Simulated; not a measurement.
## Rb$_{2}$O: where the heat goes in a short trajectory

The calculation used DFT PBEsol, scalar-relativistic, plane waves, PAW. Settings: plane waves to 420 eV, k-mesh 2×2×1 (shifted by 0.5, 0.5, 0.0 steps), Fermi–Dirac smearing 0.1 eV. The mesh is coarse. No spin polarisation.

18 atoms start on the lattice sites below (V = 482.4 Å³, 1.04 times the source cell's; static pressure -1.62 GPa, largest force component 0.02 eV/Å) with velocities drawn for 1200 K; Langevin thermostat aiming at the same temperature, at which the real crystal may have melted, fixed cell, 44 steps of 1 fs.

```
CELL_PARAMETERS angstrom
0.00000 6.84636 0.00000
4.85951 0.00000 4.83345
4.85951 0.00000 -9.66690
ATOMIC_POSITIONS crystal
Rb 0.74949 0.33538 0.16769
Rb 0.74949 0.66872 0.83436
Rb 0.74949 0.00205 0.50103
Rb 0.25051 0.33128 0.16564
Rb 0.25051 0.66462 0.83231
Rb 0.25051 0.99795 0.49897
Rb 0.24949 0.83128 0.16564
Rb 0.24949 0.16462 0.83231
Rb 0.24949 0.49795 0.49897
Rb 0.75051 0.16872 0.83436
Rb 0.75051 0.50205 0.50103
Rb 0.75051 0.83538 0.16769
O 0.00000 0.00000 0.00000
O 0.00000 0.33333 0.66667
O 0.00000 0.66667 0.33333
O 0.50000 0.50000 0.00000
O 0.50000 0.83333 0.66667
O 0.50000 0.16667 0.33333
```

```
t (fs) T (K) kinetic energy (meV/atom) potential energy over the first frame (meV/atom) P with the kinetic part (GPa)
   0.0   1133                      146.5                                               0.0                          -1.04
   3.0   1132                      146.3                                               0.6                          -1.03
   6.0   1158                      149.7                                               2.8                          -0.98
   9.0   1230                      159.0                                               6.3                          -0.88
  12.0   1200                      155.2                                              11.4                          -0.81
  15.0   1019                      131.7                                              17.3                          -0.81
  18.0    947                      122.4                                              23.9                          -0.73
  21.0   1040                      134.4                                              30.8                          -0.57
  24.0    988                      127.8                                              39.5                          -0.45
  27.0   1028                      132.9                                              48.8                          -0.27
  30.0   1065                      137.7                                              57.5                          -0.09
  33.0    992                      128.2                                              65.0                           0.01
  36.0    865                      111.8                                              71.0                           0.07
  39.0    891                      115.1                                              75.6                           0.19
  42.0    884                      114.3                                              79.8                           0.28
```

T counts 3N degrees of freedom. Means over every step of the second half, not only the rows shown: T = 962 K, kinetic energy 124.4 meV/atom, potential energy 62.0 meV/atom, P = -0.04 GPa.

Problem. Does the potential energy follow equipartition for harmonic vibrations?

Solution. In a harmonic crystal each vibration holds as much potential as kinetic energy on average; T is counted on all 3N degrees of freedom here, and the thermostat also drives the centre of mass, which has no potential energy, so the share is (N − 1)/N of the kinetic energy, 117.5 meV/atom. The run has 62.0, a ratio of 0.53. The deficit can mean that slow modes haven't yet taken up their share, that the thermostat is still feeding kinetic energy, or that the atoms found a lower arrangement than the start. So short a run gives a rough mean. T is still well under the temperature that the thermostat aims for.

Problem. Split the rise of pressure into the kinetic part and the rest. Can a thermal Grüneisen parameter be estimated?

Solution. The program counts the kinetic part as N k_B T/V = 0.50 GPa. The pressure lies 1.58 GPa over the static one in all, so the forces add 1.09 GPa. The potential energy lies far under its harmonic share, so slow or unstable modes may dominate and no γ is drawn.

Wall time of the runs with 18 atoms in the input: PBEsol single point, 2.2 s; PBEsol dynamics run, 83 s. They ran on 4 threads (processor not recorded). Launch command: `dft run input.yaml --threads 4 --pin off --max-ram 5120MiB --backend cpu --events-out ev --progress --plain --runs-dir out`. Each time covers all that its run computed. The program was a development build.
